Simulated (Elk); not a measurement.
## Compton profiles of TaRu (P4/mmm)

```
Ta Ru
1.0
     3.05300    0.00000    0.00000
     0.00000    3.05300    0.00000
     0.00000    0.00000    3.38900
Ta Ru
1 1
Direct
  0.50000 0.50000 0.50000
  0.00000 0.00000 0.00000
```

Unless marked otherwise, the numbers come from PBEsol, all-electron APW+lo in Elk 11.2.3 with local patches, scalar-relativistic. k mesh 10×10×8, Fermi-Dirac smearing of 0.027 eV, RKmax 7.5. Cell and positions are as listed in the database, not relaxed. The structure is one entry of a database and needn't be the stable phase.

The momentum density of the 43 electrons in bands (cores left out) is summed up to 8 bohr⁻¹ and integrated over planes: J(p) = ∬ ρ(p) d²p⊥, in electrons a cell per bohr⁻¹, impulse approximation, no correlation correction.

**Question.** What are the directional profiles (Cartesian directions)?

**Answer.** 

```csv
p (bohr⁻¹),J[x],J[z]
0.00,11.799,11.296
0.25,11.084,11.152
0.50,10.487,10.749
0.75,9.133,9.142
1.00,7.597,7.389
1.25,5.764,5.690
1.50,4.265,4.391
1.75,3.010,3.075
2.00,2.444,2.478
2.25,2.033,1.989
2.50,1.627,1.637
2.75,1.321,1.329
3.00,1.173,1.186
3.25,1.078,1.070
3.50,0.970,0.978
3.75,0.883,0.880
4.00,0.802,0.803
```

**Question.** How many electrons have |p| along the first direction under 4 bohr⁻¹?

**Answer.** Twice the area under J[x] is 34.59 (the cutoff trims the planes, and the coarse grid in p adds an error of a per cent or so) of 43; the rest lies at higher momentum, in the tails that orthogonality to the cores and any tightly bound shells give, or beyond the cutoff.

Known limits: no spin-orbit coupling on heavy atoms; this read-out of Elk was held against a second program or published values on a few crystals only; momentum cutoff trims the tails of tight shells; anisotropy of a metal carries mesh noise.

The Elk run behind this (2 atoms in its input, one SCF iteration) took 2.4 min (wall time) on one thread of Intel Xeon Platinum 8488C (Sapphire Rapids). Launch command: `OMP_NUM_THREADS=1 elk`. The host was shared with other jobs.
